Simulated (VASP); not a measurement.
# ZrS (Fm-3m) in VASP: further runs

The runs below take ZrS through single point, with PBE.

Program: VASP 6.6.1. These are calculated values, not measurements. Logs are shortened: lines on timing, memory, paths and dates and some standing lists are left out, and cuts for length are marked.

### Step 1. The crystal as given

Symmetry: Fm-3m, No. 225, cubic system. Conventional cell: a = 5.250 Å, b = 5.250 Å, c = 5.250 Å, α = 90.00°, β = 90.00°, γ = 90.00°. Around Zr (site symmetry m-3m) lie 6 S at 2.62 Å. Around S (site symmetry m-3m) lie 6 Zr at 2.62 Å.

### Step 2. Single point, PBE

INCAR reads:

```
PREC = Accurate ; ENCUT = 520
EDIFF = 1E-6 ; ISMEAR = -1
SIGMA = 0.03 ; LREAL = False
LASPH = True ; NELM = 60
ALGO = Normal ; ISIF = 2
LWAVE = False ; LCHARG = True
GGA = PE ; LELF = True
LVHAR = True ; NBANDS = 16
```

KPOINTS reads:

```
Automatic mesh
0
Gamma
  9 9 9
```

POSCAR reads:

```
ZrS
1.0
    0.0000000000      2.6250000000      2.6250000000
    2.6250000000      0.0000000000      2.6250000000
    2.6250000000      2.6250000000      0.0000000000
Zr S
1 1
Direct
    0.0000000000      0.0000000000      0.0000000000
    0.5000000000      0.5000000000      0.5000000000
```

Potentials or basis: VASP PAW PBE potentials, release 64 (Zr_sv, S).

Command:

```sh
> cat potpaw_PBE.64/Zr_sv/POTCAR potpaw_PBE.64/S/POTCAR > POTCAR
> mpirun -np 1 vasp_std > vasp.out
```

OUTCAR:

```text
PREC = Accurate
   ENCUT = 520
   EDIFF = 1E-6
   ISMEAR = -1
   LREAL = False
   LASPH = True
   NELM = 60
   ISIF = 2
   GGA = PE

 ion  position               nearest neighbor table
   1  0.000  0.000  0.000-   2 2.62   2 2.62   2 2.62   2 2.62   2 2.62   2 2.62
   2  0.500  0.500  0.500-   1 2.62   1 2.62   1 2.62   1 2.62   1 2.62   1 2.62

  LATTYP: Found a face centered cubic cell.
 ALAT       =     5.2500000000

  Lattice vectors:

 A1 = (   0.0000000000,   2.6250000000,   2.6250000000)
 A2 = (   2.6250000000,   0.0000000000,   2.6250000000)
 A3 = (   2.6250000000,   2.6250000000,   0.0000000000)

Analysis of symmetry for initial positions (statically):
=====================================================================
 Subroutine PRICEL returns:
 Original cell was already a primitive cell.

 Routine SETGRP: Setting up the symmetry group for a
 face centered cubic supercell.

 Subroutine GETGRP returns: Found 48 space group operations
 (whereof 48 operations were pure point group operations)
 out of a pool of 48 trial point group operations.

The static configuration has the point symmetry O_h .

Analysis of symmetry for dynamics (positions and initial velocities):
=====================================================================
 Subroutine PRICEL returns:
 Original cell was already a primitive cell.

 Routine SETGRP: Setting up the symmetry group for a
 face centered cubic supercell.

 Subroutine GETGRP returns: Found 48 space group operations
 (whereof 48 operations were pure point group operations)
 out of a pool of 48 trial point group operations.

The dynamic configuration has the point symmetry O_h .

 Subroutine INISYM returns: Found 48 space group operations
 (whereof 48 operations are pure point group operations),
 and found     1 'primitive' translations

----------------------------------------------------------------------------------------

                                     Primitive cell

  volume of cell :      36.1758

  direct lattice vectors                    reciprocal lattice vectors
     0.000000000  2.625000000  2.625000000    -0.190476190  0.190476190  0.190476190
     2.625000000  0.000000000  2.625000000     0.190476190 -0.190476190  0.190476190
     2.625000000  2.625000000  0.000000000     0.190476190  0.190476190 -0.190476190

  length of vectors
     3.712310601  3.712310601  3.712310601     0.329914440  0.329914440  0.329914440

  position of ions in fractional coordinates (direct lattice)
     0.000000000  0.000000000  0.000000000
     0.500000000  0.500000000  0.500000000

  ion indices of the primitive-cell ions
   primitive index   ion index
                 1           1
                 2           2

----------------------------------------------------------------------------------------

 KPOINTS: Automatic mesh

Automatic generation of k-mesh.
 Grid dimensions read from file:
 generate k-points for:    9    9    9

 Generating k-lattice:

  Cartesian coordinates                     Fractional coordinates (reciprocal lattice)
    -0.021164021  0.021164021  0.021164021     0.111111111  0.000000000  0.000000000
     0.021164021 -0.021164021  0.021164021     0.000000000  0.111111111  0.000000000
     0.021164021  0.021164021 -0.021164021     0.000000000  0.000000000  0.111111111

  Length of vectors
     0.036657160  0.036657160  0.036657160

  Shift w.r.t. Gamma in fractional coordinates (k-lattice)
     0.000000000  0.000000000  0.000000000

 Subroutine IBZKPT returns following result:
 ===========================================

 Found     35 irreducible k-points:

 Following reciprocal coordinates:
            Coordinates               Weight
  0.000000  0.000000  0.000000      1.000000
  0.111111  0.000000  0.000000      8.000000
  0.222222  0.000000  0.000000      8.000000
  0.333333  0.000000  0.000000      8.000000
  0.444444  0.000000  0.000000      8.000000
  0.111111  0.111111  0.000000      6.000000
[... 16 lines left out ...]
 -0.333333  0.333333  0.000000     12.000000
  0.444444  0.444444  0.000000      6.000000
 [... further k-points ...]
   k-points           NKPTS =     35   k-points in BZ     NKDIM =     35   number of bands    NBANDS=     16
   number of dos      NEDOS =    301   number of ions     NIONS =      2
   total plane-waves  NPLWV =  21952
   dimension x,y,z NGX =    28 NGY =   28 NGZ =   28
   dimension x,y,z NGXF=    56 NGYF=   56 NGZF=   56
   ions per type =               1   1
   NGX,Y,Z   is equivalent  to a cutoff of  12.54, 12.54, 12.54 a.u.
   NGXF,Y,Z  is equivalent  to a cutoff of  25.08, 25.08, 25.08 a.u.
 SYSTEM =  unknown system
   PREC   = accura    normal or accurate (medium, high low for compatibility)
   ISTART =      0    job   : 0-new  1-cont  2-samecut
   ICHARG =      2    charge: 1-file 2-atom 10-const
   ISPIN  =      1    spin polarized calculation?
   LNONCOLLINEAR =      F non collinear calculations
   LSORBIT =      F    spin-orbit coupling
   LASPH  =      T    aspherical Exc in radial PAW
   ENCUT  =  520.0 eV  38.22 Ry    6.18 a.u.   6.90  6.90  6.90*2*pi/ulx,y,z
   NELM   =     60;   NELMIN=  2; NELMDL= -5     # of ELM steps
   EDIFF  = 0.1E-05   stopping-criterion for ELM
   LREAL  =      F    real-space projection
   EDIFFG = 0.1E-04   stopping-criterion for IOM
   NSW    =      0    number of steps for IOM
   IBRION =     -1    ionic relax: 0-MD 1-quasi-New 2-CG
   NFREE  =      0    steps in history (QN), initial steepest desc. (CG)
   ISIF   =      2    stress and relaxation
   ISYM   =      2    0-nonsym 1-usesym 2-fastsym
   POTIM  = 0.5000    time-step for ionic-motion
   TEBEG  =    0.0;   TEEND  =   0.0 temperature during run
   PSTRESS=    0.0 pullay stress
   NELECT =      18.0000    total number of electrons
   NUPDOWN=      -1.0000    fix difference up-down
   EMIN   =  10.00;   EMAX   =-10.00  energy-range for DOS
   EFERMI =   0.00;   METHOD = LEGACY
   ISMEAR =    -1;   SIGMA  =   0.03  broadening in eV -4-tet -1-fermi 0-gaus
   EFERMI_NEDOS =   21; number of points for ismear=-14 and -15
   IALGO  =     38    algorithm
   IMIX   =      4    mixing-type and parameters
     AMIX     =   0.40;   BMIX     =  1.00
     AMIX_MAG =   1.60;   BMIX_MAG =  1.00
  volume/ion in A,a.u.               =      18.09       122.06
  Fermi-wavevector in a.u.,A,eV,Ry     =   1.297258  2.451462 22.896950  1.682878
  Thomas-Fermi vector in A             =   2.428662
   LORBIT       =      0    0 simple, 1 ext, 2 COOP (PROOUT), +10 PAW based schemes
   GGA     = PE    functional components
[... 5 lines left out ...]
 non-spin polarized calculation
  energy-cutoff  :      520.00
  volume of cell :       36.18
 maximum number of plane-waves:       984
   NGX = 13   NGY = 13   NGZ = 13

 number of electron      18.0000000 magnetization

 Free energy of the ion-electron system (eV)
  ---------------------------------------------------
  ext. energy  EPLUGINS =         0.00000000
  ---------------------------------------------------
  free energy    TOTEN  =       -15.40575035 eV

  energy without entropy =      -15.40168982  energy(sigma->0) =      -15.40372008

 E-fermi :  10.6858     XC(G=0): -11.3185

 val. band max:       10.5941735253   @ k =   0.4444   0.1111   0.0000
 cond. band min:      10.7090316948   @ k =  -0.4444   0.2222   0.1111
 fundamental gap:      0.1148581695
 Fermi energy:        10.6857671068

 k-point     1 :       0.0000    0.0000    0.0000
  band No.  band energies     occupation
      1     -39.2843      2.00000
      2     -17.2516      2.00000
      3     -17.2516      2.00000
      4     -17.2516      2.00000
      5      -5.1357      2.00000
      6       7.1680      2.00000
[... 8 lines left out ...]
     15      17.9291      0.00000
     16      22.9897      0.00000

 k-point     2 :       0.1111    0.0000    0.0000
  band No.  band energies     occupation
      1     -39.2813      2.00000
      2     -17.2934      2.00000
      3     -17.2552      2.00000
      4     -17.2552      2.00000
      5      -4.9828      2.00000
      6       6.3293      2.00000
[... 8 lines left out ...]
     15      18.4126      0.00000
     16      22.0580      0.00000

 k-point     3 :       0.2222    0.0000    0.0000
  band No.  band energies     occupation
      1     -39.2737      2.00000
      2     -17.3969      2.00000
      3     -17.2643      2.00000
      4     -17.2643      2.00000
      5      -4.5730      2.00000
      6       4.8772      2.00000
[... 8 lines left out ...]
     15      18.8321      0.00000
     16      20.6924      0.00000

 k-point     4 :       0.3333    0.0000    0.0000
  band No.  band energies     occupation
      1     -39.2650      2.00000
      2     -17.5110      2.00000
      3     -17.2745      2.00000
      4     -17.2745      2.00000
      5      -4.0517      2.00000
      6       3.5921      2.00000
[... 8 lines left out ...]
     15      18.6861      0.00000
     16      18.6861      0.00000
[... 324 lines left out ...]
 k-point    22 :      -0.4444    0.3333    0.0000
  band No.  band energies     occupation
      1     -39.2516      2.00000
      2     -17.4926      2.00000
      3     -17.4065      2.00000
      4     -17.3341      2.00000
      5      -4.0538      2.00000
      6       4.2843      2.00000
[... 8 lines left out ...]
     15      17.9003      0.00000
     16      19.7912      0.00000

 k-point    23 :      -0.3333    0.3333    0.0000
  band No.  band energies     occupation
      1     -39.2524      2.00000
      2     -17.4722      2.00000
      3     -17.4425      2.00000
      4     -17.3148      2.00000
      5      -3.9030      2.00000
      6       3.8582      2.00000
[... 8 lines left out ...]
     15      17.8556      0.00000
     16      18.6971      0.00000

 k-point    24 :       0.4444    0.4444    0.0000
  band No.  band energies     occupation
      1     -39.2515      2.00000
      2     -17.5130      2.00000
      3     -17.3550      2.00000
      4     -17.3550      2.00000
      5      -4.2878      2.00000
      6       4.3548      2.00000
[... 8 lines left out ...]
     15      19.1861      0.00000
     16      21.5018      0.00000

 [... further k-points ...]

------------------------ aborting loop because EDIFF is reached ----------------------------------------

  FORCE on cell =-STRESS in cart. coord.  units (eV):
  Direction    XX          YY          ZZ          XY          YZ          ZX
  --------------------------------------------------------------------------------------
  -------------------------------------------------------------------------------------
  Total       -0.3743901     -0.3743901     -0.3743901      0.0000000     -0.0000000     -0.0000000
  in kB      -16.5812402    -16.5812402    -16.5812402      0.0000000     -0.0000000     -0.0000000
  external PRESSURE =     -16.5812402 kB  Pullay stress =       0.0000000 kB

 VOLUME and BASIS-vectors are now :
 -----------------------------------------------------------------------------
  energy-cutoff  :      520.00
  volume of cell :       36.18
      direct lattice vectors                 reciprocal lattice vectors
     0.000000000  2.625000000  2.625000000    -0.190476190  0.190476190  0.190476190
     2.625000000  0.000000000  2.625000000     0.190476190 -0.190476190  0.190476190
     2.625000000  2.625000000  0.000000000     0.190476190  0.190476190 -0.190476190

 POSITION                                       TOTAL-FORCE (eV/Angst)
 -----------------------------------------------------------------------------------
      0.00000      0.00000      0.00000         0.000000     -0.000000      0.000000
      2.62500      2.62500      2.62500         0.000000      0.000000     -0.000000
 -----------------------------------------------------------------------------------
    total drift:                                0.000000      0.000000      0.000000

  FREE ENERGIE OF THE ION-ELECTRON SYSTEM (eV)
  ---------------------------------------------------
  free  energy   TOTEN  =       -15.4057503466 eV

  energy  without entropy=      -15.4016898231  energy(sigma->0) =      -15.40372008
```

Wall time 32 s (1 thread of AMD EPYC 7R43 (Zen 3), shared host); peak memory 0.13 GiB.

Results:

```yaml
Free_energy: -15.4058 eV
Pressure: -1.7 GPa
Band_gap_on_the_k_mesh: none (metal or under the smearing width)
```

Levels at points of the mesh, in eV from the Fermi level:
| k point | band 7 | band 8 | band 9 | band 10 | band 11 | band 12 |
| --- | --- | --- | --- | --- | --- | --- |
| (0.00, 0.00, 0.00) | -3.52 | -3.52 | -1.30 | -1.30 | -1.30 | -0.63 |

### Step 3. Single point, PBE (volume scaled by 0.975)

INCAR reads:

```
PREC = Accurate ; ENCUT = 520
EDIFF = 1E-7 ; ISMEAR = -1
SIGMA = 0.03 ; LREAL = F
LASPH = T ; NELM = 80
ALGO = Normal ; ISIF = 2
LWAVE = F ; LCHARG = F
GGA = PE ; NBANDS = 16
```

KPOINTS reads:

```
regular mesh
0
Gamma
  9 9 9
```

POSCAR reads:

```
ZrS
1.0
    0.0000000000      2.6029401335      2.6029401335
    2.6029401335      0.0000000000      2.6029401335
    2.6029401335      2.6029401335      0.0000000000
Zr S
1 1
Direct
    0.0000000000      0.0000000000      0.0000000000
    0.5000000000      0.5000000000      0.5000000000
```

Potentials or basis: VASP PAW PBE potentials, release 64 (Zr_sv, S).

Command:

```sh
> cat potpaw_PBE.64/Zr_sv/POTCAR potpaw_PBE.64/S/POTCAR > POTCAR
> mpirun -np 1 vasp_std > vasp.out
```

Wall time 31 s (1 thread of AMD EPYC 7R43 (Zen 3), shared host); peak memory 0.12 GiB.

Results (log left out):

```yaml
Free_energy: -15.4053 eV
Pressure: 1.7 GPa
Band_gap_on_the_k_mesh: none (metal or under the smearing width)
```

Levels at points of the mesh, in eV from the Fermi level:
```csv
k point,band 7,band 8,band 9,band 10,band 11,band 12
"(0.00, 0.00, 0.00)",-3.52,-3.52,-1.35,-1.35,-1.35,-0.66
```
